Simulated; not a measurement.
Relax this structure to zero stress and force, keeping its symmetry:

```cif
data_structure
_symmetry_space_group_name_H-M 'P 1'
_symmetry_Int_Tables_number 1
_cell_length_a 4.7737
_cell_length_b 4.7737
_cell_length_c 4.7737
_cell_angle_alpha 90.000
_cell_angle_beta 90.000
_cell_angle_gamma 90.000
_cell_volume 108.79
loop_
_atom_site_label
_atom_site_type_symbol
_atom_site_fract_x
_atom_site_fract_y
_atom_site_fract_z
_atom_site_occupancy
Ca1 Ca 0.00000 0.00000 0.00000 1
Sn1 Sn 0.00000 0.50000 0.50000 1
Sn2 Sn 0.50000 0.00000 0.50000 1
Sn3 Sn 0.50000 0.50000 0.00000 1
```

Method: DFT PBE+D3(BJ), scalar-relativistic, plane waves, PAW.

Cutoff 420 eV; k points 10×10×10 on the computed 4-atom cell (Γ-centred); Gaussian smearing, width 0.10 eV; no spin polarisation.

Problem. What does it relax to?

Solution. The volume goes down by 1.31 Å³/atom to 25.88 Å³/atom, and the energy falls by 9.8 meV/atom. Final structure:
```
Ca Sn
1.0
     4.69552    0.00000    0.00000
     0.00000    4.69552    0.00000
     0.00000    0.00000    4.69552
Ca Sn
1 3
Direct
  0.00000 0.00000 0.00000
  0.00000 0.50000 0.50000
  0.50000 0.00000 0.50000
  0.50000 0.50000 0.00000
```

The PBE+D3(BJ) cell relaxation behind this (4 atoms in its input) needed 37 s (wall time) on one thread (processor not recorded). The program was a development build.
